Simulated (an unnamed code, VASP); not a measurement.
**Two plane-wave programs on ZrO2**

Contents of INCAR:

```
  PREC = Accurate
  ENCUT = 520
  EDIFF = 1E-7
  ISMEAR = -1
  SIGMA = 0.05
  LREAL = F
  LASPH = T
  NELM = 100
  ALGO = Normal
  ISIF = 2
  LWAVE = F
  LCHARG = F
  LMAXMIX = 4
  GGA = B5
  ALDAX = 1.0
  AGGAX = 1.0
  AGGAC = 1.0
  ALDAC = 0.0
```

File KPOINTS:

```
regular mesh
0
Gamma
  4 4 4
```

POSCAR

```
ZrO2
1.0
    5.2600000000      0.0000000000      0.0000000000
    0.0000000000      5.0680000000      0.0000000000
    0.0000000000      0.0000000000      5.0770000000
Zr O
4 8
Direct
    0.5300000000      0.7330000000      0.2500000000
    0.4700000000      0.2670000000      0.7500000000
    0.0300000000      0.2670000000      0.2500000000
    0.9700000000      0.7330000000      0.7500000000
    0.7290000000      0.4630000000      0.5000000000
    0.2710000000      0.5370000000      0.0000000000
    0.2290000000      0.5370000000      0.5000000000
    0.7710000000      0.4630000000      0.0000000000
    0.8610000000      0.9320000000      0.3940000000
    0.1390000000      0.0680000000      0.8940000000
    0.3610000000      0.0680000000      0.3940000000
    0.6390000000      0.9320000000      0.8940000000
```

Contents of KPOINTS_OPT:

```
path GXSYGZURTZ,YT,UX,SR
15
line-mode
reciprocal
 0.0000000000  0.0000000000  0.0000000000  G
 0.0000000000  0.5000000000  0.0000000000  X

 0.0000000000  0.5000000000  0.0000000000  X
 0.0000000000  0.5000000000  0.5000000000  S

 0.0000000000  0.5000000000  0.5000000000  S
 0.0000000000  0.0000000000  0.5000000000  Y

 0.0000000000  0.0000000000  0.5000000000  Y
 0.0000000000  0.0000000000  0.0000000000  G

 0.0000000000  0.0000000000  0.0000000000  G
 0.5000000000  0.0000000000  0.0000000000  Z

 0.5000000000  0.0000000000  0.0000000000  Z
 0.5000000000  0.5000000000  0.0000000000  U

 0.5000000000  0.5000000000  0.0000000000  U
 0.5000000000  0.5000000000  0.5000000000  R

 0.5000000000  0.5000000000  0.5000000000  R
 0.5000000000  0.0000000000  0.5000000000  T

 0.5000000000  0.0000000000  0.5000000000  T
 0.5000000000  0.0000000000  0.0000000000  Z

 0.0000000000  0.0000000000  0.5000000000  Y
 0.5000000000  0.0000000000  0.5000000000  T

 0.5000000000  0.5000000000  0.0000000000  U
 0.0000000000  0.5000000000  0.0000000000  X

 0.0000000000  0.5000000000  0.5000000000  S
 0.5000000000  0.5000000000  0.5000000000  R
```

File input.yaml:

```yaml
crystal:
  lattice:
    - [5.26, 0.0, 0.0]
    - [0.0, 5.068, 0.0]
    - [0.0, 0.0, 5.077]
  atoms:
    - { symbol: Zr, position: [0.53, 0.733, 0.25] }
    - { symbol: Zr, position: [0.47, 0.267, 0.75] }
    - { symbol: Zr, position: [0.03, 0.267, 0.25] }
    - { symbol: Zr, position: [0.97, 0.733, 0.75] }
    - { symbol: O, position: [0.729, 0.463, 0.5] }
    - { symbol: O, position: [0.271, 0.537, 0.0] }
    - { symbol: O, position: [0.229, 0.537, 0.5] }
    - { symbol: O, position: [0.771, 0.463, 0.0] }
    - { symbol: O, position: [0.861, 0.932, 0.394] }
    - { symbol: O, position: [0.139, 0.068, 0.894] }
    - { symbol: O, position: [0.361, 0.068, 0.394] }
    - { symbol: O, position: [0.639, 0.932, 0.894] }
hamiltonian:
  xc: blyp
  pseudopotentials: { kind: paw }
kpoints:
  mp_grid: { grid: [4, 4, 4] }
  band_path:
    path:
      - [[0.0, 0.0, 0.0], [0.0, 0.5, 0.0], [0.0, 0.5, 0.5], [0.0, 0.0, 0.5], [0.0, 0.0, 0.0], [0.5, 0.0, 0.0], [0.5, 0.5, 0.0], [0.5, 0.5, 0.5], [0.5, 0.0, 0.5], [0.5, 0.0, 0.0]]
      - [[0.0, 0.0, 0.5], [0.5, 0.0, 0.5]]
      - [[0.5, 0.5, 0.0], [0.0, 0.5, 0.0]]
      - [[0.0, 0.5, 0.5], [0.5, 0.5, 0.5]]
    npoints: 10
scf:
  occupations: { method: fermi_dirac, width: 0.05 }
  n_extra_bands: 30
output:
  forces: true
  stress: true
  eigenvalues: true
  fatbands: false
```

Measurements of this composition are mostly on another form, of space group No. 14.

Alike in both runs: task band structure; functional BLYP; k mesh 4 × 4 × 4; occupations fermi-dirac, width 0.05 eV; no spin polarisation.

```csv
,VASP,unnamed code
version,VASP 6.6.1,unnamed code
potentials or method,"VASP PAW PBE potentials, release 64 (Zr_sv, O)",unnamed-code PAW
plane-wave cutoff (eV),520,420
valence electrons in the cell,96,96
```

```csv
,VASP,unnamed code,unnamed code less VASP
gap on the k mesh at the Fermi level (eV),3.91,3.92,+0.014
least direct gap on the mesh (eV),4.04,4.05,+0.015
gap along the band path (eV),3.91,3.92,+0.014
pressure (GPa),13.7,12.9,-0.74
largest component of the traceless stress (GPa),0.72,0.77,+0.053
rms of the force components (eV/Å),0.133,0.132,-0.0007
```

Atom by atom the forces differ by 0.009 eV/Å (rms over components). With one functional, cell and mesh, what is left measures potentials, basis and numerics.

Caveats: the PAW data sets were made with another functional, which shifts forces and pressure a little (VASP); the pressure holds a Pulay correction of +0.8 GPa for the finite cutoff (unnamed code); the PAW data sets come from PBE, with cores solved anew for the run's functional, which leaves a small shift of forces and pressure (unnamed code). A hybrid or GW would open this gap; BLYP tends to underestimate it.

Cost of the runs:

|  | VASP | unnamed code |
| --- | --- | --- |
| wall time | not given | 28 s |
| run on | 1 core | 4 threads |
| processor | Intel Xeon Platinum 8488C (Sapphire Rapids) | Arm Neoverse V2 |
| launch command | `mpirun -np 1 vasp_std > vasp.out` | `dft run input.yaml --threads 4 --pin off --max-ram 11264MiB --backend cpu --events-out ev --progress --plain --runs-dir out` |

Each run was timed once on a shared host, so it is rough. A time includes anything else that the run computed. The unnamed code was a development build. These times show the scale of the cost.
